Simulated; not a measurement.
# InP (P6_3mc): further runs

Aim: see how the results for InP move with the level of theory and the settings. Levels: LDA, PBE. Tasks: elastic constants.

Everything below comes from runs of the program. Logs are shortened: lines on timing, memory, paths and dates and some standing lists are left out, and cuts for length are marked.

### 1 The structure

It takes space group P6_3mc (No. 186, hexagonal). The conventional cell has a = 4.168 Å, b = 4.168 Å, c = 6.840 Å, α = 90.00°, β = 90.00°, γ = 120.00°. Around In (site symmetry 3m) lie 4 P at 2.55 to 2.56 Å. P (site symmetry 3m) has 4 In at 2.55 to 2.56 Å as nearest neighbours.

Measurements of this composition are mostly on another form, of space group No. 216.

### 2 Elastic constants, LDA

The input, input.yaml:

```yaml
crystal:
  lattice:
    - [4.1681106533, 0.0, 0.0]
    - [-2.0840553266, 3.6096897115, 0.0]
    - [0.0, 0.0, 6.83999007]
  atoms:
    - { symbol: In, position: [0.3333333333, 0.6666666667, 0.00019625] }
    - { symbol: In, position: [0.6666666667, 0.3333333333, 0.50019625] }
    - { symbol: P, position: [0.3333333333, 0.6666666667, 0.37480475] }
    - { symbol: P, position: [0.6666666667, 0.3333333333, 0.87480475] }
hamiltonian:
  xc: lda
  pseudopotentials: { kind: paw }
kpoints:
  mp_grid: { grid: [5, 5, 3] }
scf:
  occupations: { method: fixed }
output:
  forces: true
  stress: true
elastic:
  mode: relaxed_ion
  stencil: two_point
```

Potentials or basis: built-in PAW.

The run is started by

```
$ dft run input.yaml --threads 2 --pin off --max-ram 5632MiB --backend cpu --events-out ev --progress --plain --runs-dir out
```

Output:

```text
Warning: RAYON_NUM_THREADS=2 ignored (pool sized by the plan → 2); use --threads N
Engine: dft, x86_64-unknown-linux-gnu
Pseudopotentials: kind: paw
Pseudopotential: In, paw, valence charge 13, recommended cutoff 420 eV (normal), In.paw
Pseudopotential: P, paw, valence charge 5, recommended cutoff 420 eV (normal), P.paw
Functional definition: SPW92
  exchange = slater_x
  correlation = pw_c
Crystal: 4 atoms, lattice volume = 102.912 Å³
Basis set: ecut = 420 eV, 1985 PW (Γ)
Bands: 22, of which v1, the nominal top of the filled ones, is band 18 counted from 1 (17 counted from 0)
Symmetry: 12 space group operations
Space group: P63mc (ITA 186), of the structure as read, at distance tolerance 4.7e-5 Å
k-points: 10 of 75 (time reversal used)
Non-local potential: In, projectors of the file, l = 0: 2, l = 1: 2, l = 2: 2, l = 3: 2
Non-local potential: P, projectors of the file, l = 0: 2, l = 1: 2, l = 2: 2
PAW form: soft (Blöchl's): semilocal exchange-correlation on the pseudo side does not see the compensation charge
PAW frozen core: In, regenerated for the run's functional, and the local potential with it (the file was generated under x = pbe(κ = 0.804, μ = 0.2195149727645171), c = pbe(β = 0.06672455060314922))
PAW frozen core: P, regenerated for the run's functional, and the local potential with it (the file was generated under x = pbe(κ = 0.804, μ = 0.2195149727645171), c = pbe(β = 0.06672455060314922))
PAW one-centre angular grid: In, 590 points (default); XC on 64 Gauss nodes
PAW one-centre angular grid: P, 110 points (default); XC on 64 Gauss nodes
Initial density: superposition of atomic densities (neutral atoms: chi_scale 0, normalization atom), corrected by the library's trained network
Initial wavefunctions: pseudopotential atomic-orbital guess
Functional: x = slater, c = lda
SCF iter   1: F=—  HF=-12367.022536 eV  |F-HF|=—  |Δ(HF+E_count)|=         —  Δρ=7.86e-3  dr2=6.25e-2  ethr=1.77e-3  ⟨swp⟩=5.5  Hψ=944  notcnv=0  defer=18
preconditioner: auto → Resta (q_TF=auto, 2.290 Å⁻¹)  ε∞=3.8  [insulator: Δε(μ)=0.360 eV  Ē_g=13.056 eV  n_scr=22 (ndim 8)  ℏωp=22.0 eV  f_vac=0.034  ε∞_Penn≈3.8]
SCF iter   2: F=—  HF=-12367.005250 eV  |F-HF|=—  |Δ(HF+E_count)|=   1.73e-2  Δρ=3.37e-3  dr2=1.13e-2  ethr=1.74e-4  ⟨swp⟩=2.6  Hψ=373  notcnv=0  defer=20
SCF iter   3: F=—  HF=-12367.001930 eV  |F-HF|=—  |Δ(HF+E_count)|=   3.32e-3  Δρ=5.72e-4  dr2=3.19e-4  ethr=3.15e-5  ⟨swp⟩=4.0  Hψ=440  notcnv=0  defer=20
SCF iter   4: F=—  HF=-12367.001912 eV  |F-HF|=—  |Δ(HF+E_count)|=   1.82e-5  Δρ=8.94e-5  dr2=1.47e-5  ethr=8.85e-7  ⟨swp⟩=2.2  Hψ=282  notcnv=0  defer=20
SCF iter   5: F=—  HF=-12367.001912 eV  |F-HF|=—  |Δ(HF+E_count)|=   4.85e-7  Δρ=4.46e-5  dr2=1.73e-6  ethr=4.09e-8  ⟨swp⟩=2.0  Hψ=400  notcnv=0  defer=19
SCF iter   6: F=—  HF=-12367.001909 eV  |F-HF|=—  |Δ(HF+E_count)|=   2.87e-6  Δρ=9.75e-6  dr2=1.64e-7  ethr=4.80e-9  ⟨swp⟩=2.0  Hψ=400  notcnv=0  defer=19
SCF iter   7: F=—  HF=-12367.001909 eV  |F-HF|=—  |Δ(HF+E_count)|=   6.10e-9  Δρ=2.55e-6  dr2=8.42e-9  ethr=4.56e-10  ⟨swp⟩=2.0  Hψ=294  notcnv=0  defer=19
SCF iter   8: F=—  HF=-12367.001909 eV  |F-HF|=—  |Δ(HF+E_count)|=   1.12e-9  Δρ=5.50e-7  dr2=3.97e-10  ethr=2.34e-11  ⟨swp⟩=4.0  Hψ=476  notcnv=0  defer=19
SCF iter   9: F=—  HF=-12367.001909 eV  |F-HF|=—  |Δ(HF+E_count)|=  3.64e-12  Δρ=1.73e-7  dr2=3.95e-11  ethr=1.10e-12  ⟨swp⟩=2.0  Hψ=383  notcnv=0  defer=19
SCF iter  10: F=—  HF=-12367.001909 eV  |F-HF|=—  |Δ(HF+E_count)|=  1.64e-11  Δρ=3.02e-8  dr2=8.99e-13  ethr=1.10e-13 (applied; sched 1.00e-12)  ⟨swp⟩=2.0  Hψ=405  notcnv=0  defer=19
SCF iter  11: F=-12367.001909 eV  HF=-12367.001909 eV  |F-HF|=3.64e-12  |Δ(HF+E_count)|=  3.64e-12  Δρ=4.00e-9  dr2=1.81e-14  ethr=1.00e-12  ⟨swp⟩=10.5  Hψ=1320  notcnv=0
SCF 1 converged in 11 iterations: F = -12367.001909 eV  dr2 = 1.81e-14
relax step   1: F+E_penalty+E_count = -12367.00190923 eV  Δ(F+E_penalty+E_count) = +0.000e0 eV  max|allowed force component| = 1.414e-3 eV/Å  Δτ_max = 0.0000 Å  (11 SCF iters, accepted)
Initial density: handed on by an earlier stage of this run
Initial wavefunctions: pseudopotential atomic-orbital guess (no wavefunctions were taken with the density)
iter 1 solved again at ethr=4.44e-7 eV; its pass at ethr=3.10e-3 eV (dr2=1.60e-4 eV) is discarded
SCF iter   1: F=—  HF=-12367.001954 eV  |F-HF|=—  |Δ(HF+E_count)|=         —  Δρ=3.27e-4  dr2=1.10e-4  ethr=4.44e-7  ⟨swp⟩=3.7  Hψ=1595  notcnv=0  defer=20
preconditioner: auto → Resta (q_TF=auto, 2.290 Å⁻¹)  ε∞=3.8  [insulator: Δε(μ)=0.414 eV  Ē_g=13.084 eV  n_scr=22 (ndim 8)  ℏωp=22.0 eV  f_vac=0.027  ε∞_Penn≈3.8]
SCF iter   2: F=—  HF=-12367.001914 eV  |F-HF|=—  |Δ(HF+E_count)|=   4.00e-5  Δρ=9.62e-5  dr2=1.12e-5  ethr=3.06e-7  ⟨swp⟩=2.0  Hψ=329  notcnv=0  defer=20
SCF iter   3: F=—  HF=-12367.001909 eV  |F-HF|=—  |Δ(HF+E_count)|=   5.45e-6  Δρ=6.30e-6  dr2=4.49e-8  ethr=3.11e-8  ⟨swp⟩=2.0  Hψ=404  notcnv=0  defer=17
SCF iter   4: F=—  HF=-12367.001909 eV  |F-HF|=—  |Δ(HF+E_count)|=   9.23e-7  Δρ=2.08e-6  dr2=6.27e-9  ethr=1.25e-10  ⟨swp⟩=2.5  Hψ=413  notcnv=0  defer=18
SCF iter   5: F=—  HF=-12367.001909 eV  |F-HF|=—  |Δ(HF+E_count)|=   3.88e-9  Δρ=6.79e-7  dr2=4.85e-10  ethr=1.74e-11  ⟨swp⟩=2.0  Hψ=403  notcnv=0  defer=18
SCF iter   6: F=—  HF=-12367.001909 eV  |F-HF|=—  |Δ(HF+E_count)|=  3.64e-11  Δρ=2.00e-7  dr2=5.50e-11  ethr=1.35e-12  ⟨swp⟩=2.0  Hψ=402  notcnv=0  defer=18
SCF iter   7: F=—  HF=-12367.001909 eV  |F-HF|=—  |Δ(HF+E_count)|=  3.64e-12  Δρ=7.69e-8  dr2=9.10e-12  ethr=1.53e-13 (applied; sched 1.00e-12)  ⟨swp⟩=2.0  Hψ=403  notcnv=0  defer=18
SCF iter   8: F=—  HF=-12367.001909 eV  |F-HF|=—  |Δ(HF+E_count)|=  7.28e-12  Δρ=1.22e-8  dr2=2.55e-13  ethr=2.53e-14 (applied; sched 1.00e-12)  ⟨swp⟩=2.6  Hψ=455  notcnv=0  defer=18
SCF iter   9: F=-12367.001909 eV  HF=-12367.001909 eV  |F-HF|=0.00e0  |Δ(HF+E_count)|=  7.28e-12  Δρ=3.90e-9  dr2=1.76e-14  ethr=1.00e-12  ⟨swp⟩=5.0  Hψ=746  notcnv=0
SCF 2 converged in 9 iterations: F = -12367.001909 eV  dr2 = 1.76e-14
relax step   2: F+E_penalty+E_count = -12367.00190950 eV  Δ(F+E_penalty+E_count) = -2.719e-7 eV  max|allowed force component| = 3.522e-5 eV/Å  Δτ_max = 0.0001 Å  (9 SCF iters, accepted)
iter 1 solved again at ethr=1.19e-7 eV; its pass at ethr=3.10e-3 eV (dr2=4.28e-5 eV) is discarded
SCF iter   1: F=—  HF=-12367.001907 eV  |F-HF|=—  |Δ(HF+E_count)|=         —  Δρ=4.08e-7  dr2=1.22e-10  ethr=1.19e-7  ⟨swp⟩=4.1  Hψ=1646  notcnv=0  defer=20
[... 230 lines left out ...]
SCF iter   6: F=—  HF=-12367.001882 eV  |F-HF|=—  |Δ(HF+E_count)|=  3.64e-12  Δρ=2.05e-8  dr2=7.29e-13  ethr=3.81e-14 (applied; sched 1.00e-12)  ⟨swp⟩=3.0  Hψ=1068  notcnv=0  defer=32
SCF iter   7: F=—  HF=-12367.001882 eV  |F-HF|=—  |Δ(HF+E_count)|=  3.64e-12  Δρ=8.84e-9  dr2=1.72e-13  ethr=1.00e-12  ⟨swp⟩=5.5  Hψ=1948  notcnv=0
SCF iter   8: F=-12367.001882 eV  HF=-12367.001882 eV  |F-HF|=0.00e0  |Δ(HF+E_count)|=    0.00e0  Δρ=1.66e-9  dr2=4.45e-15  ethr=1.00e-12  ⟨swp⟩=5.0  Hψ=1756  notcnv=0
SCF 26 converged in 8 iterations: F = -12367.001882 eV  dr2 = 4.45e-15
relax step   2: F+E_penalty+E_count = -12367.00188164 eV  Δ(F+E_penalty+E_count) = -9.943e-6 eV  max|allowed force component| = 3.292e-5 eV/Å  Δτ_max = 0.0006 Å  (8 SCF iters, accepted)
iter 1 solved again at ethr=1.00e-12 eV; its pass at ethr=3.10e-3 eV (dr2=2.10e-14 eV) is discarded
SCF iter   1: F=—  HF=-12367.001882 eV  |F-HF|=—  |Δ(HF+E_count)|=         —  Δρ=1.67e-9  dr2=4.35e-15  ethr=1.00e-12  ⟨swp⟩=2.5  Hψ=2455  notcnv=0  defer=29
SCF iter   2: F=-12367.001882 eV  HF=-12367.001882 eV  |F-HF|=3.64e-12  |Δ(HF+E_count)|=  3.64e-12  Δρ=1.08e-9  dr2=1.82e-15  ethr=1.00e-12  ⟨swp⟩=5.8  Hψ=1859  notcnv=0
SCF 27 converged in 2 iterations: F = -12367.001882 eV  dr2 = 1.82e-15
SCF converged after 9 iterations
Free energy (F): -12367.001909 eV
Harris-Foulkes:  -12367.001909 eV  (|F-HF|=3.64e-12)
Internal energy: -12367.001909 eV  (E = F + TS)
E sigma→0 (E₀):  -12367.001909 eV
Fermi energy:    6.521806 eV
--- Per-component energies (eV) ---
  E_band       = -121.826167
  E_kinetic    = 627.555807
  E_local      = -2837.340457  (includes V_loc(G=0)·N_el)
  E_nonlocal   = 811.264426
  E_hartree    = 1112.556931
  E_xc         = -547.931823
  E_vxc        = -322.171846  (∫ρ·V_xc dr)
  E_paw        = -9112.818341  (= ΣΔE_a)
  E_vpaw       = -626.248017  (= ΣTr[D̂ρ^β])
  E_aug_tail   = 0.000058  (compensation charges beyond the density's cutoff)
  E_ewald      = -2421.092286
  E_core_change = 0.803776  (= ΣΔE_core)
  E_smearing   = -0.000000  (= −TS)
  E_closure    = -0.000000  (closes the sum)
  Σ components = -12367.001909   (vs F -12367.001909, Δ=0.00e0)
--- Forces (eV/Å), atoms counted from 1 ---
  atom   1  In    -0.00000000    -0.00000000    -0.00003541
  atom   2  In     0.00000000     0.00000000    -0.00003541
  atom   3  P      0.00000000    -0.00000000     0.00003504
  atom   4  P     -0.00000000     0.00000000     0.00003504
  max |Σ_I F_I| component: 7.23e-7 eV/Å
--- Stress (GPa, compression-positive) ---
       -2.563502      -0.000000       0.000000
       -0.000000      -2.563502       0.000000
        0.000000      -0.000000      -2.665296
  P = ⅓ Tr σ = -2.5974 GPa (-25.974 kbar)
--- Band table (eV; the first three rows and the last of 10) ---
  k-point 0: bands = ["-7.7786", "-7.6673", "-7.6594", "-7.6594", "-7.6382", "-7.6382", "-7.5384", "-7.5384", "-7.5062", "-7.5062", "-4.9420", "-3.2533", "0.7410", "5.4972", "5.4972", "6.4105", "6.5218", "6.5218", "6.9366", "7.5176", "10.3307", "10.3307"]
  k-point 1: bands = ["-7.7513", "-7.6957", "-7.6552", "-7.6552", "-7.6446", "-7.6446", "-7.5293", "-7.5293", "-7.5132", "-7.5132", "-4.6384", "-3.8472", "1.8792", "4.1849", "5.7166", "5.7166", "6.2215", "6.2215", "7.7962", "8.2354", "10.6152", "10.6152"]
  k-point 2: bands = ["-7.7971", "-7.7036", "-7.6515", "-7.6436", "-7.6178", "-7.6168", "-7.5458", "-7.5352", "-7.5180", "-7.5014", "-4.5524", "-2.9783", "0.8991", "3.6739", "4.2266", "4.9457", "5.9628", "6.1400", "8.4759", "8.6379", "10.2844", "10.8848"]
  k-point 9: bands = ["-7.8080", "-7.7929", "-7.6206", "-7.6107", "-7.6007", "-7.5933", "-7.5397", "-7.5285", "-7.5189", "-7.5088", "-2.9549", "-2.7036", "0.7320", "1.0381", "3.2994", "4.0600", "4.4527", "5.0195", "8.7767", "9.4603", "10.4471", "10.5785"]
--- Elastic constants: 3 strain directions × 2 members + reference (group order 12) ---
  dense FFT box of the reference and of every strained cell: 30×30×48
  strains applied: 11, 33, 23; error gains: componentwise 1.00 (the most a stress slope's error grows in a printed constant), spectral 1.41 (1 for all six strains in a standard setting)
  reference relaxed by the batch: 2 steps; max|allowed force component| 1.41e-3 eV/Å at the deck's positions, 3.52e-5 at the last accepted step, 3.52e-5 by the solve of record
  largest displacement 9.9e-5 Å; the constants are those of the deck's cell at these positions:
  atoms:
    - { symbol: In, position: [0.3333333333333333, 0.6666666666666666, 0.0002106661488811957] }
    - { symbol: In, position: [0.6666666666666666, 0.3333333333333333, 0.5002106661488811] }
    - { symbol: P, position: [0.3333333333333333, 0.6666666666666666, 0.3747903338511189] }
    - { symbol: P, position: [0.6666666666666666, 0.3333333333333333, 0.8747903338511188] }
  C = ∂σ_k/∂η_j (tension-positive GPa; Voigt order 11 22 33 23 13 12):
       107.417     40.170     27.894      0.000      0.000      0.000
        40.170    107.417     27.894     -0.000     -0.000      0.000
        27.827     27.827    123.584     -0.000     -0.000      0.000
         0.000     -0.000      0.000     27.786      0.000     -0.000
         0.000     -0.000     -0.000     -0.000     27.786      0.000
        -0.000     -0.000     -0.000      0.000      0.000     33.624
  reference stress σ⁰ (GPa):      2.564      2.564      2.665      0.000     -0.000      0.000
  C* (energy form; C + prestress term) asymmetry max|C*_kj − C*_jk| = 3.486e-2 GPa — a small one proves nothing (zero by symmetry where the batch's group is 432, −43m or m−3m); a large one is finite-difference/SCF noise where every solve meets its electron count
  moduli (Voigt/Reuss/Hill, GPa): K = 58.91/58.90/58.91   G = 34.01/32.76/33.38   E = 84.23   ν = 0.262
  mechanically stable: yes (min eigenvalue of sym C = 27.79 GPa)
  strain η (Voigt 11):  stress-route row diagonal C_11 = 107.42 GPa, energy-path curvature d²(F+E_count+ΔE)/dδ²/Ω₀ = 107.34 GPa
         δ    σ_11 (GPa)             F (eV)   n_scf  n_hpsi   n_pw
    -2.000e-3       2.3475      -12367.0050652       2    3426   2025   relax 3 steps, max|allowed force component| 4.75e-5 eV/Å
     2.000e-3       2.7772      -12366.9984797       2    3437   2039   relax 4 steps, max|allowed force component| 5.83e-7 eV/Å
  strain η (Voigt 33):  stress-route row diagonal C_33 = 123.58 GPa, energy-path curvature d²(F+E_count+ΔE)/dδ²/Ω₀ = 123.57 GPa
         δ    σ_33 (GPa)             F (eV)   n_scf  n_hpsi   n_pw
    -2.000e-3       2.4171      -12367.0051783       2    1897   2025   relax 3 steps, max|allowed force component| 6.72e-7 eV/Å
     2.000e-3       2.9114      -12366.9983260       2    1893   2031   relax 3 steps, max|allowed force component| 9.88e-7 eV/Å
  strain η (Voigt 23):  stress-route row diagonal C_44 = 27.79 GPa, energy-path curvature d²(F+E_count+ΔE)/dδ²/Ω₀ = 26.46 GPa
         δ    σ_23 (GPa)             F (eV)   n_scf  n_hpsi   n_pw
    -2.000e-3      -0.0556      -12367.0018816       2    4531   2029   relax 3 steps, max|allowed force component| 6.92e-7 eV/Å
     2.000e-3       0.0556      -12367.0018816       2    4571   2029   relax 2 steps, max|allowed force component| 3.29e-5 eV/Å
```

Wall time 2.4 min (2 threads of AMD EPYC (Zen 3), shared host); peak memory 0.38 GiB.

Results:

* Free energy: -12367.0019 eV
* Pressure: -2.6 GPa
* Band gap on the k mesh: 0.41 eV, direct
* Voigt bulk modulus: 59 GPa

Stress tensor (GPa, compression positive):
```
-2.56  0.00  0.00
 0.00 -2.56  0.00
 0.00  0.00 -2.67
```

Elastic tensor in Voigt notation (GPa, in the Cartesian axes of the cell as first typed):
```
107  40  28   0   0   0
 40 107  28   0   0   0
 28  28 124   0   0   0
  0   0   0  28   0   0
  0   0   0   0  28   0
  0   0   0   0   0  34
```

Caveat: odd divisions of the mesh miss points on the zone boundary, where band edges often lie, so the gap on the mesh can be too wide; spin-orbit coupling is left out, which moves the levels of the heavy elements; the PAW data sets come from PBE, with cores solved anew for the run's functional, which leaves a small shift of forces and pressure.

### 3 Elastic constants, PBE

Edit input.yaml of step 2 so:

```diff
@@ -11,3 +11,3 @@
 hamiltonian:
-  xc: lda
+  xc: pbe
   pseudopotentials: { kind: paw }
```

Potentials or basis: built-in PAW.

The run is started by

```
$ dft run input.yaml --threads 2 --pin off --max-ram 5632MiB --backend cpu --events-out ev --progress --plain --runs-dir out
```

Run time: 1.8 min. Hardware: 2 threads of AMD EPYC (Zen 3), shared host; peak memory 0.39 GiB.

It converged, with:

```
Free energy            : -12707.9386 eV
Pressure               : 1.8 GPa
Band gap on the k mesh : 0.65 eV, direct
Voigt bulk modulus     : 68 GPa
```

Stress tensor (GPa, compression positive):
```
1.79 0.00 0.00
0.00 1.79 0.00
0.00 0.00 1.70
```

Levels at points of the mesh, in eV from the valence-band top:
```
           k point  band 15  band 16  band 17  band 18  band 19  band 20  band 21  band 22
(0.00, 0.00, 0.00)    -1.00    -0.11     0.00     0.00     0.65     1.19     3.95     3.95
```

Elastic tensor in Voigt notation (GPa, in the Cartesian axes of the cell as first typed):
```
113  51  38   0   0   0
 51 113  38   0   0   0
 38  38 130   0   0   0
  0   0   0  26   0   0
  0   0   0   0  26   0
  0   0   0   0   0  31
```

Caveat: odd divisions of the mesh miss points on the zone boundary, where band edges often lie, so the gap on the mesh can be too wide; spin-orbit coupling is left out, which moves the levels of the heavy elements.
